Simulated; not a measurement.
**TiPd: uniaxial strain along c**

The task here is to estimate one member of a computed series from the others.

Program: an electronic-structure code. Level of theory: DFT PBEsol, scalar-relativistic, plane waves, PAW. These are calculated values, not measurements.

## The starting structure

Symmetry: Pm-3m, No. 221, cubic system. Conventional cell: a = 3.132 Å, b = 3.132 Å, c = 3.132 Å, α = 90.00°, β = 90.00°, γ = 90.00°. Ti (site symmetry m-3m) is surrounded by 8 Pd at 2.71 Å. Around Pd (site symmetry m-3m) lie 8 Ti at 2.71 Å.

Coordinates:

```cif
data_structure
_symmetry_space_group_name_H-M 'P 1'
_symmetry_Int_Tables_number 1
_cell_length_a 3.1319
_cell_length_b 3.1319
_cell_length_c 3.1319
_cell_angle_alpha 90.000
_cell_angle_beta 90.000
_cell_angle_gamma 90.000
_cell_volume 30.72
loop_
_atom_site_label
_atom_site_type_symbol
_atom_site_fract_x
_atom_site_fract_y
_atom_site_fract_z
_atom_site_occupancy
Ti1 Ti 0.50000 0.50000 0.50000 1
Pd1 Pd 0.00000 0.00000 0.00000 1
```

This cell was relaxed beforehand with the same method: volume 15.36 Å³/atom, gap on the mesh none (metal).

The unstrained cell was computed beforehand with the same settings: E(σ→0) = -9381.5062 eV for 2 atoms, gap none (metal).

Set-up of the first run:

The input, input.yaml:

```yaml
crystal:
  lattice:
    - [3.1436412251, 0.0, 0.0]
    - [0.0, 3.1436412251, 0.0]
    - [0.0, 0.0, 3.0849181636]
  atoms:
    - { symbol: Ti, position: [0.5, 0.5, 0.5] }
    - { symbol: Pd, position: [0.0, 0.0, 0.0] }
basis:
  ecutwfc: 420
kpoints:
  mp_grid: { grid: [16, 16, 16] }
hamiltonian:
  xc: pbesol
scf:
  occupations: { method: gaussian, width: 0.1 }
output:
  forces: true
  stress: true
  eigenvalues: true
relax:
  adjacent_minimum: "off"
  f_tol: 0.008
  max_steps: 40
  cell: { stress_tol: 0.015, fix: [c, angles] }
```

On the command line:

```console
$ dft run input.yaml --threads 1 --pin off --max-ram 2560MiB --backend cpu --events-out ev --progress --plain --runs-dir out
```

Among the steps run: At -1.5 %; At +1.5 %; The cell strained by -3.0 %; The cell strained by +3.0 %; Strain -4.5 %; At +4.5 %.

One of the session's tables, all rows but one given; the rest of the session is left out.

Lengths are those of the vectors of the cell that was run; stresses in GPa:

```
strain (%)  ΔE (meV/atom)  a (Å)  b (Å)  c (Å)
      -4.5           -8.5  3.211  3.211  2.991
      -3.0           -4.7  3.186  3.186  3.038
      -1.5              ?      ?      ?      ?
      +0.0            0.0  3.132  3.132  3.132
      +1.5           -0.9  3.106  3.106  3.179
      +3.0           -2.9  3.079  3.079  3.226
      +4.5           -6.0  3.054  3.054  3.273
```

Estimate the missing values for strain (%) = -1.5.

Worked estimate for «ΔE (meV/atom)». A straight line through the neighbours (-3.0, -4.7) and (0.0, 0.0) gives -4.7 + (0.0 + 4.7) × (-1.5 + 3.0) / (0.0 + 3.0) = -2.4; a parabola fitted to 4 rows on both sides gives -1.6.

As computed: ΔE (meV/atom): -1.4; a (Å): 3.161; b (Å): 3.161; c (Å): 3.085. In «ΔE (meV/atom)» the line misses by -1.0 and the parabola by -0.2.

ΔE is over the unstrained cell. Stress in GPa, positive in compression, on the Cartesian axes of the input. 

Wall times with 2 atoms in the input: PBEsol single point, 1.5 s; PBEsol cell relaxation (7 runs), 19 to 70 s each. They ran on one thread of various AMD EPYC, Arm Neoverse and Intel Xeon processors. The times give a sense of scale, and aren't a controlled comparison. The hosts were shared with other jobs. The program was a development build.
